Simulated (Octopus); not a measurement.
# CsH (Fm-3m) in Octopus: equation of state

How stiff is CsH in PBEsol, and what volume does it want? The cell is scaled to several volumes.

Everything below comes from runs of Octopus 16.4. Logs are shortened: lines on timing, memory, paths and dates and some standing lists are left out, and cuts for length are marked.

### 1 The crystal as given

The structure is cubic, space group Fm-3m (No. 225). The conventional cell has a = 6.376 Å, b = 6.376 Å, c = 6.376 Å, α = 90.00°, β = 90.00°, γ = 90.00°. Around Cs (site symmetry m-3m) lie 6 H at 3.19 Å. H (site symmetry m-3m) has 6 Cs at 3.19 Å as nearest neighbours.

### 2 Equation of state, PBEsol, 32.40 Å³/atom

The input, inp:

```
CalculationMode = gs
UnitsOutput = eV_Angstrom
PeriodicDimensions = 3
ExperimentalFeatures = yes
PseudopotentialSet = pseudodojo_pbesol
%LatticeParameters
 1*angstrom | 1*angstrom | 1*angstrom
%
%LatticeVectors
 0 | 3.188 | 3.188
 3.188 | 0 | 3.188
 3.188 | 3.188 | 0
%
%ReducedCoordinates
 "Cs" | 0 | 0 | 0
 "H" | 0.5 | 0.5 | 0.5
%
%Spacing
 0.14089103*angstrom | 0.14089103*angstrom | 0.14089103*angstrom
%
DerivativesOrder = 8
%KPointsGrid
 7 | 7 | 7
%
KPointsUseSymmetries = yes
XCFunctional = gga_x_pbe_sol + gga_c_pbe_sol
SmearingFunction = fermi_dirac
Smearing = 0.05*eV
ExtraStates = 6
Eigensolver = chebyshev_filter
ConvRelDens = 3e-7
MaximumIter = 120
```

Potentials or basis: pseudodojo_pbesol (PseudoDojo 0.4, PBEsol).

Command:

```
OMP_NUM_THREADS=1 octopus > out.log
```

out.log:

```text
Running octopus

[... 13 lines left out ...]

Input: [AllElectronType = no]
Input: [PseudopotentialSet = pseudodojo_pbesol]
Reading Coordinates from ReducedCoordinates block

****************************** Species *******************************
  Species 'Cs'
    type             : pseudopotential
    file             : 'Cs.upf'
    file format      : UPF2
    valence charge   : 9.0
    atomic number    :  55
    form on file     : kleinman-bylander
    lmax             : 3
    llocal           : -1
    projectors per l : 2
    total projectors : 8
    application form : kleinman-bylander
    orbitals         :  5
    bound orbitals   :  5

  Species 'H'
    type             : pseudopotential
    file             : 'H.upf'
    file format      : UPF2
    valence charge   : 1.0
    atomic number    :   1
    form on file     : kleinman-bylander
    lmax             : 1
    llocal           : -1
    projectors per l : 2
    total projectors : 4
    application form : kleinman-bylander
    orbitals         :  1
    bound orbitals   :  1

**********************************************************************

***************************** Symmetries *****************************
Space group No.  225
International: Fm-3m
Schoenflies: Oh^5
Info: The system has    48 symmorphic symmetries that can be used.
  Index                Rotation matrix                      Fractional translations
    1 :     1   0   0     0   1   0     0   0   1      0.000000    0.000000    0.000000
    2 :    -1   0   0     0  -1   0     0   0  -1      0.000000    0.000000    0.000000
    3 :     1   0  -1     1   0   0     1  -1   0      0.000000    0.000000    0.000000
    4 :    -1   0   1    -1   0   0    -1   1   0      0.000000    0.000000    0.000000
[... 229 lines left out ...]
 ediff =        2.43E+01 abs_dens =  2.38E+00 rel_dens =  2.38E-01
Matrix vector products: 500
Converged eigenvectors: 0

#  State  KPoint  Eigenvalue [eV]  Occupation    Error
      1       1      -20.394884    2.000000   ( 8.9E-06)
      1       2      -20.380749    2.000000   ( 1.2E-04)
      1       3      -20.376132    2.000000   ( 1.1E-04)
      1       4      -20.360627    2.000000   ( 3.4E-04)
      1       5      -20.350056    2.000000   ( 4.1E-04)
      1       6      -20.348668    2.000000   ( 4.1E-04)
      1      10      -20.333914    2.000000   ( 5.8E-04)
      1       7      -20.330578    2.000000   ( 7.8E-04)
[... 23 lines left out ...]
     11      13       11.592685    0.000000   ( 1.2E-01)
     11      20       11.779342    0.000000   ( 1.3E-01)
     11      14       11.920395    0.000000   ( 1.5E-01)
     11      10       12.073227    0.000000   ( 1.7E-01)
     11      19       12.395829    0.000000   ( 1.4E-01)
     11      12       12.799172    0.000000   ( 1.3E-01)
     11      17       13.009187    0.000000   ( 1.4E-01)
     11       7       13.961029    0.000000   ( 1.6E-01)

Density of states:

---------------------------%------------------------------------------
---------------------------%------------------------------------------
---------------------------%------------------------------------------
---------------------------%------------------------------------------
---------------------------%------------------------------------------
%--------------------------%------------------------------------------
%-------------------------%%------------%------------------%-%--------
%-------------------------%%------------%------------%---%-%-%--------
%-------------------------%%------------%---------%%-%---%-%-%--%-----
%-------------------------%%%----------%%--------%%%%%%%%%%%%%%%%%----
                                           ^

Fermi energy =     1.143268 eV

**********************************************************************

** Warning:
**   Symmetrization discrepancy ratio (scalar) =  6.43257E-03

*********************** SCF CYCLE ITER #    2 ************************
 etot  = -6.57565036E+02 abs_ev   =  2.79E+00 rel_ev   =  3.46E-02
 ediff =        1.36E-01 abs_dens =  2.32E-01 rel_dens =  2.32E-02
Matrix vector products: 500
Converged eigenvectors: 0
[... 151 lines left out ...]
*********************** SCF CYCLE ITER #   15 ************************
 etot  = -6.51957738E+02 abs_ev   =  3.32E-05 rel_ev   =  4.36E-07
 ediff =        1.75E-06 abs_dens =  1.38E-06 rel_dens =  1.38E-07
Matrix vector products: 500
Converged eigenvectors: 25

#  State  KPoint  Eigenvalue [eV]  Occupation    Error
      1       1      -19.719198    2.000000   ( 2.3E-08)
      1       2      -19.704732    2.000000   ( 2.4E-08)
      1       3      -19.699951    2.000000   ( 2.3E-08)
      1       4      -19.684160    2.000000   ( 2.3E-08)
      1       5      -19.673309    2.000000   ( 2.3E-08)
      1       6      -19.671890    2.000000   ( 2.4E-08)
      1      10      -19.656572    2.000000   ( 2.6E-08)
      1       7      -19.653378    2.000000   ( 1.3E-08)
[... 23 lines left out ...]
     11      14       10.159589    0.000000   ( 3.0E-02)
     11      13       10.274271    0.000000   ( 2.3E-02)
     11      15       10.294903    0.000000   ( 2.5E-02)
     10      20       10.309559    0.000000   ( 1.3E-02)
     11      16       10.310112    0.000000   ( 2.4E-02)
     11      17       10.313839    0.000000   ( 1.3E-02)
     11      20       10.560935    0.000000   ( 1.6E-02)
     11      18       10.726360    0.000000   ( 2.2E-02)

Density of states:

------------------------------%---------------------------------------
------------------------------%---------------------------------------
------------------------------%---------------------------------------
------------------------------%---------------------------------------
------------------------------%---------------------------------------
%-----------------------------%---------------------------------------
%----------------------------%%---------------------------------------
%----------------------------%%----------------%--------%-%--%--%--%%-
%----------------------------%%%---------------%--------%%%%%%-%%%%%%-
%----------------------------%%%--------------%%%-----%%%%%%%%%%%%%%%%
                                                   ^

Fermi energy =     2.762459 eV

**********************************************************************

Info: SCF converged in   15 iterations

** Warning:
**   Some of the states are not fully converged!

Info: Number of matrix-vector products:       7500
Info: Finished writing information to 'restart/gs'.

Octopus emitted 18 warnings.
```

static/info:

```text
**

********************** Brillouin zone sampling ***********************
Dimensions of the k-point grid      =  7  7  7
Total number of k-points            = 343
[... 310 lines left out ...]
      rel_energy =  7.28983041E-08 ( 0.00000000E+00)
      abs_dens =  1.38494598E-06 ( 0.00000000E+00)
      rel_dens =  1.38494598E-07 ( 3.00000000E-07)
      abs_evsum =  3.32133586E-05 ( 0.00000000E+00) [eV]
      rel_evsum =  4.36249565E-07 ( 0.00000000E+00)

Forces on the ions [eV/A]
 Ion                        x              y              z
   1        Cs   0.00000000E+00   0.00000000E+00   0.00000000E+00
   2         H   0.00000000E+00   0.00000000E+00   0.00000000E+00
 ----------------------------------------------------------
 Max abs force   0.00000000E+00   0.00000000E+00   0.00000000E+00
   Total force   0.00000000E+00   0.00000000E+00   0.00000000E+00
```

It took 3.6 min on 1 thread of Arm Neoverse V1, shared host; peak memory 0.56 GiB.

What came out:

| Quantity | Value |
| --- | --- |
| Free energy | -651.9577 eV |
| Band gap on the k mesh | 2.41 eV, direct |

Caveat: spin-orbit coupling is left out, which moves the levels of the heavy elements; an odd mesh through Γ misses points on the zone boundary, where band edges often lie.

### 3 Equation of state, PBEsol, 31.75 Å³/atom (volume scaled by 0.98)

Edit inp of step 2 so:

```diff
@@ -9,5 +9,5 @@
 %LatticeVectors
- 0 | 3.188 | 3.188
- 3.188 | 0 | 3.188
- 3.188 | 3.188 | 0
+ 0 | 3.1666033822 | 3.1666033822
+ 3.1666033822 | 0 | 3.1666033822
+ 3.1666033822 | 3.1666033822 | 0
 %
@@ -18,3 +18,3 @@
 %Spacing
- 0.14089103*angstrom | 0.14089103*angstrom | 0.14089103*angstrom
+ 0.13994542*angstrom | 0.13994542*angstrom | 0.13994542*angstrom
 %
```

Potentials or basis: pseudodojo_pbesol (PseudoDojo 0.4, PBEsol).

Command:

```
OMP_NUM_THREADS=1 octopus > out.log
```

It took 3.4 min on 1 thread of Arm Neoverse V1, shared host; peak memory 0.56 GiB.

Results (log left out):

```yaml
Free_energy: -651.9615 eV
Band_gap_on_the_k_mesh: 2.39 eV, direct
```

Caveat: spin-orbit coupling is left out, which moves the levels of the heavy elements; an odd mesh through Γ misses points on the zone boundary, where band edges often lie.

### 4 Equation of state, PBEsol, 33.05 Å³/atom (volume scaled by 1.02)

Edit inp of step 3 so:

```diff
@@ -9,5 +9,5 @@
 %LatticeVectors
- 0 | 3.1666033822 | 3.1666033822
- 3.1666033822 | 0 | 3.1666033822
- 3.1666033822 | 3.1666033822 | 0
+ 0 | 3.2091131981 | 3.2091131981
+ 3.2091131981 | 0 | 3.2091131981
+ 3.2091131981 | 3.2091131981 | 0
 %
@@ -18,3 +18,3 @@
 %Spacing
- 0.13994542*angstrom | 0.13994542*angstrom | 0.13994542*angstrom
+ 0.14182411*angstrom | 0.14182411*angstrom | 0.14182411*angstrom
 %
```

Potentials or basis: pseudodojo_pbesol (PseudoDojo 0.4, PBEsol).

Command:

```
OMP_NUM_THREADS=1 octopus > out.log
```

out.log:

```text
Running octopus

Version                : 16.4
Optional libraries     :

************************** Calculation Mode **************************
Input: [CalculationMode = gs]
**********************************************************************

Input: [SpinComponents = unpolarized]

******************************* Space ********************************
Octopus will run in 3 dimension(s).
Octopus will treat the system as periodic in 3 dimension(s).
**********************************************************************

Input: [AllElectronType = no]
Input: [PseudopotentialSet = pseudodojo_pbesol]
Reading Coordinates from ReducedCoordinates block

****************************** Species *******************************
  Species 'Cs'
    type             : pseudopotential
    file             : 'Cs.upf'
    file format      : UPF2
    valence charge   : 9.0
    atomic number    :  55
    form on file     : kleinman-bylander
[... 487 lines left out ...]
 etot  = -6.51953751E+02 abs_ev   =  4.25E-05 rel_ev   =  5.50E-07
 ediff =        2.31E-06 abs_dens =  2.19E-06 rel_dens =  2.19E-07
Matrix vector products: 500
Converged eigenvectors: 20

#  State  KPoint  Eigenvalue [eV]  Occupation    Error
      1       1      -19.837863    2.000000   ( 2.4E-08)
      1       2      -19.824522    2.000000   ( 2.4E-08)
      1       3      -19.820113    2.000000   ( 2.4E-08)
      1       4      -19.805561    2.000000   ( 2.3E-08)
      1       5      -19.795560    2.000000   ( 2.3E-08)
      1       6      -19.794260    2.000000   ( 2.4E-08)
      1      10      -19.780133    2.000000   ( 2.3E-08)
      1       7      -19.777209    2.000000   ( 1.2E-08)
[... 23 lines left out ...]
     11      14        9.967495    0.000000   ( 2.9E-02)
     11      13       10.070833    0.000000   ( 2.3E-02)
     11      16       10.103813    0.000000   ( 2.3E-02)
     11      15       10.104351    0.000000   ( 2.5E-02)
     11      17       10.105381    0.000000   ( 1.9E-02)
     10      20       10.120315    0.000000   ( 1.4E-02)
     11      20       10.348067    0.000000   ( 1.7E-02)
     11      18       10.526827    0.000000   ( 2.4E-02)

Density of states:

------------------------------%---------------------------------------
------------------------------%---------------------------------------
------------------------------%---------------------------------------
------------------------------%---------------------------------------
%-----------------------------%---------------------------------------
%-----------------------------%---------------------------------------
%----------------------------%%%---------------------------%-------%--
%----------------------------%%%---------------%%--------%-%-%--%%%%%-
%----------------------------%%%---------------%%-------%%-%%%%%%%%%%-
%----------------------------%%%---------------%%------%%%%%%%%%%%%%%%
                                                   ^

Fermi energy =     2.584406 eV

**********************************************************************

Info: SCF converged in   15 iterations

** Warning:
**   Some of the states are not fully converged!

Info: Number of matrix-vector products:       7500
Info: Finished writing information to 'restart/gs'.

Octopus emitted 18 warnings.
```

static/info:

```text
**

********************** Brillouin zone sampling ***********************
Dimensions of the k-point grid      =  7  7  7
Total number of k-points            = 343
[... 310 lines left out ...]
      rel_energy =  9.63825887E-08 ( 0.00000000E+00)
      abs_dens =  2.18942995E-06 ( 0.00000000E+00)
      rel_dens =  2.18942995E-07 ( 3.00000000E-07)
      abs_evsum =  4.24960736E-05 ( 0.00000000E+00) [eV]
      rel_evsum =  5.49801736E-07 ( 0.00000000E+00)

Forces on the ions [eV/A]
 Ion                        x              y              z
   1        Cs   0.00000000E+00   0.00000000E+00   0.00000000E+00
   2         H   0.00000000E+00   0.00000000E+00   0.00000000E+00
 ----------------------------------------------------------
 Max abs force   0.00000000E+00   0.00000000E+00   0.00000000E+00
   Total force   0.00000000E+00   0.00000000E+00   0.00000000E+00
```

It took 3.6 min on 1 thread of Arm Neoverse V1, shared host; peak memory 0.56 GiB.

What came out:

```yaml
Free_energy: -651.9537 eV
Band_gap_on_the_k_mesh: 2.43 eV, direct
```

Caveat: spin-orbit coupling is left out, which moves the levels of the heavy elements; an odd mesh through Γ misses points on the zone boundary, where band edges often lie.

### 5 Equation of state, PBEsol, 31.10 Å³/atom (volume scaled by 0.96)

Edit inp of step 4 so:

```diff
@@ -9,5 +9,5 @@
 %LatticeVectors
- 0 | 3.2091131981 | 3.2091131981
- 3.2091131981 | 0 | 3.2091131981
- 3.2091131981 | 3.2091131981 | 0
+ 0 | 3.1449136372 | 3.1449136372
+ 3.1449136372 | 0 | 3.1449136372
+ 3.1449136372 | 3.1449136372 | 0
 %
@@ -18,3 +18,3 @@
 %Spacing
- 0.14182411*angstrom | 0.14182411*angstrom | 0.14182411*angstrom
+ 0.13898686*angstrom | 0.13898686*angstrom | 0.13898686*angstrom
 %
```

Command:

```
OMP_NUM_THREADS=1 octopus > out.log
```

It took 3.6 min on 1 thread of Arm Neoverse V1, shared host; peak memory 0.56 GiB.

The run converged. Its results:

- Free energy: -651.9634 eV
- Band gap on the k mesh: 2.37 eV, direct

Caveat: spin-orbit coupling is left out, which moves the levels of the heavy elements; an odd mesh through Γ misses points on the zone boundary, where band edges often lie.

### 6 Equation of state, PBEsol, 33.70 Å³/atom (volume scaled by 1.04)

Edit inp of step 5 so:

```diff
@@ -9,5 +9,5 @@
 %LatticeVectors
- 0 | 3.1449136372 | 3.1449136372
- 3.1449136372 | 0 | 3.1449136372
- 3.1449136372 | 3.1449136372 | 0
+ 0 | 3.2299521794 | 3.2299521794
+ 3.2299521794 | 0 | 3.2299521794
+ 3.2299521794 | 3.2299521794 | 0
 %
@@ -18,3 +18,3 @@
 %Spacing
- 0.13898686*angstrom | 0.13898686*angstrom | 0.13898686*angstrom
+ 0.14274507*angstrom | 0.14274507*angstrom | 0.14274507*angstrom
 %
@@ -32 +32,6 @@
 MaximumIter = 120
+%Output
+ density | cube
+ elf | cube
+ potential | cube
+%
```

Potentials or basis: pseudodojo_pbesol (PseudoDojo 0.4, PBEsol).

Command:

```
OMP_NUM_THREADS=1 octopus > out.log
```

It took 3.6 min on 1 thread of Arm Neoverse V1, shared host; peak memory 0.56 GiB.

It converged, with:

```
Free energy            : -651.9480 eV
Band gap on the k mesh : 2.45 eV, direct
```

Caveat: spin-orbit coupling is left out, which moves the levels of the heavy elements; an odd mesh through Γ misses points on the zone boundary, where band edges often lie.

### 7 Equation of state, PBEsol, 30.46 Å³/atom (volume scaled by 0.94)

Edit inp of step 6 so:

```diff
@@ -9,5 +9,5 @@
 %LatticeVectors
- 0 | 3.2299521794 | 3.2299521794
- 3.2299521794 | 0 | 3.2299521794
- 3.2299521794 | 3.2299521794 | 0
+ 0 | 3.1229205146 | 3.1229205146
+ 3.1229205146 | 0 | 3.1229205146
+ 3.1229205146 | 3.1229205146 | 0
 %
@@ -18,3 +18,3 @@
 %Spacing
- 0.14274507*angstrom | 0.14274507*angstrom | 0.14274507*angstrom
+ 0.13801489*angstrom | 0.13801489*angstrom | 0.13801489*angstrom
 %
@@ -32,6 +32 @@
 MaximumIter = 120
-%Output
- density | cube
- elf | cube
- potential | cube
-%
```

Command:

```
OMP_NUM_THREADS=1 octopus > out.log
```

It took 3.5 min on 1 thread of Arm Neoverse V1, shared host; peak memory 0.56 GiB.

Results (log left out):

```
Free energy            : -651.9637 eV
Band gap on the k mesh : 2.34 eV, direct
```

Caveat: spin-orbit coupling is left out, which moves the levels of the heavy elements; an odd mesh through Γ misses points on the zone boundary, where band edges often lie.

### 8 Equation of state, PBEsol, 34.34 Å³/atom (volume scaled by 1.06)

Edit inp of step 7 so:

```diff
@@ -9,5 +9,5 @@
 %LatticeVectors
- 0 | 3.1229205146 | 3.1229205146
- 3.1229205146 | 0 | 3.1229205146
- 3.1229205146 | 3.1229205146 | 0
+ 0 | 3.2505256779 | 3.2505256779
+ 3.2505256779 | 0 | 3.2505256779
+ 3.2505256779 | 3.2505256779 | 0
 %
@@ -18,3 +18,3 @@
 %Spacing
- 0.13801489*angstrom | 0.13801489*angstrom | 0.13801489*angstrom
+ 0.14365430*angstrom | 0.14365430*angstrom | 0.14365430*angstrom
 %
```

Command:

```
OMP_NUM_THREADS=1 octopus > out.log
```

Wall time 3.6 min (1 thread of Arm Neoverse V1, shared host); peak memory 0.55 GiB.

It converged, with:

| Quantity | Value |
| --- | --- |
| Free energy | -651.9403 eV |
| Band gap on the k mesh | 2.46 eV, direct |

Caveat: spin-orbit coupling is left out, which moves the levels of the heavy elements; an odd mesh through Γ misses points on the zone boundary, where band edges often lie.

### 9 Equation of state, PBEsol

Potentials or basis: pseudodojo_pbesol (PseudoDojo 0.4, PBEsol).

No new run: the results of the series are fitted here.

What came out:

| Property | Result |
| --- | --- |
| Equilibrium volume | 30.45 Å³/atom (rough: see the caveat) |
| Bulk modulus | 6.7 GPa (rough) |

Energy against volume, from the lowest point:
```tsv
volume (Å³/atom)	energy (meV/atom)
30.457	0.00
31.105	0.17
31.753	1.13
32.401	2.99
33.049	4.98
33.697	7.87
34.345	11.69
```

Caveat: the minimum lies near or beyond the end of the volumes run; the fit is doubtful: noisy points or a state that changes with volume; the number of grid points is fixed, so the spacing changes with the cell, which shifts volumes and moduli.
